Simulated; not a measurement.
**AgBr: one input, then a changed one**

The cell is COD entry 9011682, as deposited and not checked against the literature; nothing was relaxed.

First run: DFT, r2SCAN, all-electron LAPW, scalar-relativistic.

Command: `dft run input.yaml --threads 1 --pin off --max-ram 2048MiB --backend cpu --events-out ev --progress --plain --runs-dir out` The run took 8.4 s on 1 thread of Intel(R) Xeon(R) 6975P-C (Granite Rapids), with other jobs on the host, peak memory 0.38 GiB.

```yaml
crystal:
  lattice:
    - [0.0, 2.88605, 2.88605]
    - [2.88605, 0.0, 2.88605]
    - [2.88605, 2.88605, 0.0]
  atoms:
    - { symbol: Ag, position: [0.5, 0.5, 0.5] }
    - { symbol: Br, position: [0.0, 0.0, 0.0] }
kpoints:
  mp_grid: { grid: [7, 7, 7] }
  band_path:
    path:
      - [0.0, 0.0, 0.0]
      - [0.5, 0.0, 0.5]
      - [0.625, 0.25, 0.625]
      - [0.375, 0.375, 0.75]
      - [0.0, 0.0, 0.0]
      - [0.5, 0.5, 0.5]
      - [0.5, 0.25, 0.75]
      - [0.5, 0.0, 0.5]
    npoints: 5
scf:
  occupations: { method: fermi_dirac, width: 0.02 }
hamiltonian:
  xc: r2scan
  pseudopotentials: { kind: all_electron, lapw: { basis_error: 0.0005 } }
output:
  forces: true
  stress: true
  eigenvalues: true
```

Result: converged; pressure 0.31 GPa; gap on the k mesh 1.37 eV (the mesh can miss the band edges); 7 SCF iterations.

A second input differs as follows:

```diff
@@ -21,5 +21,6 @@
     npoints: 5
 scf:
-  occupations: { method: fermi_dirac, width: 0.02 }
+  occupations: { method: fermi_dirac, width: 1.0 }
+  max_iter: 50
 hamiltonian:
   xc: r2scan
```

Q: What is wrong with it, and what does the program do?

A: The fault is a smearing of electronvolts. The run converged; energy at zero smearing +207.1 meV/atom from the first run; pressure 2.52 GPa; gap on the k mesh 1.46 eV (the mesh can miss the band edges); 10 SCF iterations. Such numbers aren't properties of the crystal. The log ends:
```
  P = ⅓ Tr σ = 2.5157 GPa (25.157 kbar)
--- Band table (eV; the first three rows and the last of 20) ---
  k-point 0: bands = ["-228.3097", "-161.7194", "-161.7194", "-161.7194", "-83.4479", "-52.1487", "-52.1487", "-52.1470", "-52.1470", "-52.1470", "-46.0941", "-46.0941", "-46.0941", "-6.0928", "6.3931", "6.3931", "6.3931", "6.3992", "6.3992", "7.4413", "7.4413", "7.4413", "10.6343", "19.8380", "19.8380", "19.8380", "21.0863", "21.9571", "21.9571", "21.9571", "22.9903", "22.9903", "27.4257", "35.3901", "35.3901", "35.3901", "37.7476"]
  k-point 1: bands = ["-228.3097", "-161.7194", "-161.7194", "-161.7194", "-83.4479", "-52.1487", "-52.1487", "-52.1470", "-52.1470", "-52.1470", "-46.0944", "-46.0941", "-46.0941", "-6.0170", "5.9723", "5.9723", "6.0418", "6.4428", "6.4428", "7.0128", "7.9498", "7.9498", "11.6136", "18.2742", "19.3793", "19.3793", "20.9369", "20.9369", "21.3208", "23.3464", "25.2348", "25.2348", "28.7320", "32.9047", "33.2885", "33.2885", "36.6611"]
  k-point 2: bands = ["-228.3097", "-161.7194", "-161.7194", "-161.7194", "-83.4479", "-52.1487", "-52.1487", "-52.1470", "-52.1469", "-52.1469", "-46.0950", "-46.0942", "-46.0942", "-5.8379", "5.0046", "5.4384", "5.4384", "6.5559", "6.5559", "6.9437", "8.6861", "8.6861", "13.1019", "16.8110", "17.8954", "17.8954", "21.1654", "21.6423", "21.6423", "26.4534", "28.1221", "28.2800", "28.2800", "29.8551", "29.8551", "33.2296", "37.2583"]
  k-point 19: bands = ["-228.3097", "-161.7194", "-161.7194", "-161.7194", "-83.4478", "-52.1487", "-52.1487", "-52.1470", "-52.1469", "-52.1469", "-46.0951", "-46.0951", "-46.0946", "-5.6076", "5.0563", "5.3779", "5.4162", "6.6517", "6.7173", "6.9776", "7.1365", "8.0130", "13.5440", "16.6630", "17.7784", "18.1247", "22.0968", "22.8624", "25.4146", "26.5190", "27.9281", "28.7267", "29.3969", "31.1448", "31.4543", "32.5892", "33.3856"]
```
